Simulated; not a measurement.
# HfZn2: properties at the relaxed cell

One table from this session's results is given with a row withheld; the runs are named, their logs left out.

Computed with an electronic-structure code (DFT r2SCAN, scalar-relativistic, plane waves, PAW, unless a step's input says otherwise).

1 further run of the same task is left out (set aside as unsound or not needed).

**Starting point**

It takes space group Fd-3m (No. 227, cubic). Conventional cell: a = 7.283 Å, b = 7.283 Å, c = 7.283 Å, α = 90.00°, β = 90.00°, γ = 90.00°. Around Hf (site symmetry -43m) lie 12 Zn at 3.02 Å and 4 Hf at 3.15 Å. Zn (site symmetry -3m) has 6 Zn at 2.57 Å as nearest neighbours.

As a file:

```
Hf Zn
1.0
     0.00000    3.64159    3.64159
     3.64159    0.00000    3.64159
     3.64159    3.64159    0.00000
Hf Zn
2 4
Direct
  0.50000 0.50000 0.50000
  0.75000 0.75000 0.75000
  0.12500 0.12500 0.12500
  0.62500 0.12500 0.12500
  0.12500 0.12500 0.62500
  0.12500 0.62500 0.12500
```

This cell was relaxed beforehand with the same method: volume 16.10 Å³/atom, gap on the mesh none (metal).

The first run:

input.yaml

```yaml
crystal:
  lattice:
    - [0.0, 3.6415856908, 3.6415856908]
    - [3.6415856908, 0.0, 3.6415856908]
    - [3.6415856908, 3.6415856908, 0.0]
  atoms:
    - { symbol: Hf, position: [0.5, 0.5, 0.5] }
    - { symbol: Hf, position: [0.75, 0.75, 0.75] }
    - { symbol: Zn, position: [0.125, 0.125, 0.125] }
    - { symbol: Zn, position: [0.625, 0.125, 0.125] }
    - { symbol: Zn, position: [0.125, 0.125, 0.625] }
    - { symbol: Zn, position: [0.125, 0.625, 0.125] }
basis:
  ecutwfc: 500
kpoints:
  mp_grid: { grid: [8, 8, 8] }
  band_path:
    path:
      - [[0.0, 0.0, 0.0], [0.5, 0.0, 0.5], [0.625, 0.25, 0.625]]
      - [[0.375, 0.375, 0.75], [0.0, 0.0, 0.0], [0.5, 0.5, 0.5], [0.5, 0.25, 0.75], [0.5, 0.0, 0.5]]
    npoints: 14
hamiltonian:
  xc: r2scan
scf:
  occupations: { method: gaussian, width: 0.1 }
  n_extra_bands: 15
output:
  forces: true
  stress: true
  eigenvalues: true
  populations: true
  dos: { projected: true, de: 0.02, nscf_kmesh: { grid: [12, 12, 12] } }
  bader: true
  write_density: true
  write_potential: true
  elf: true
  volumetric_format: npy
```

Run with:

```bash
> dft run input.yaml --threads 1 --pin off --max-ram 2560MiB --backend cpu --events-out ev --progress --plain --runs-dir out
```

Steps of the session up to this table: Static run: bands, density of states and charges; Back to the database's cell; Volume × 0.97; Point at V/V0 = 1.03; Point at V/V0 = 0.94; Volume × 1.06; The cell scaled to 0.91 of its volume; Point at V/V0 = 1.10; Volume × 0.88.

One of the session's tables, all rows but one given; the rest of the session is left out.

It belongs to the step «Energy against volume». 

```
volume (Å³/atom)  energy above the lowest point (meV/atom)  pressure (GPa)
          14.166                                     110.5           20.43
          14.648                                         ?               ?
          15.131                                      24.7            8.60
          15.614                                       5.9            3.95
          16.097                                       0.0           -0.02
          16.580                                       5.2           -3.41
          17.063                                      19.9           -6.31
          17.707                                      51.9           -9.52
```

Q: Estimate the row for volume (Å³/atom) = 14.648 from the others.

Worked estimate for «energy above the lowest point (meV/atom)». A straight line through the neighbours (14.166, 110.5) and (15.131, 24.7) gives 110.5 + (24.7 − 110.5) × (14.648 − 14.166) / (15.131 − 14.166) = 67.6; a parabola fitted to 3 rows on both sides gives 59.6.

The run gave: energy above the lowest point (meV/atom): 58.7; pressure (GPa): 14.05. In «energy above the lowest point (meV/atom)» the line misses by +8.9 and the parabola by +0.9.

To keep in mind: The projections leave out shells that the potentials don't hold, such as empty d states.

Wall times with 6 atoms in the input, where recorded: r2SCAN single point (9 runs), 7.1 to 79 s each; r2SCAN cell relaxation, 61 s. They ran on one thread of AMD EPYC 9R45 (Zen 5) or Intel Xeon Platinum 8488C (Sapphire Rapids). The times give a sense of scale, and aren't a controlled comparison. The hosts were shared with other jobs. The program was a development build.
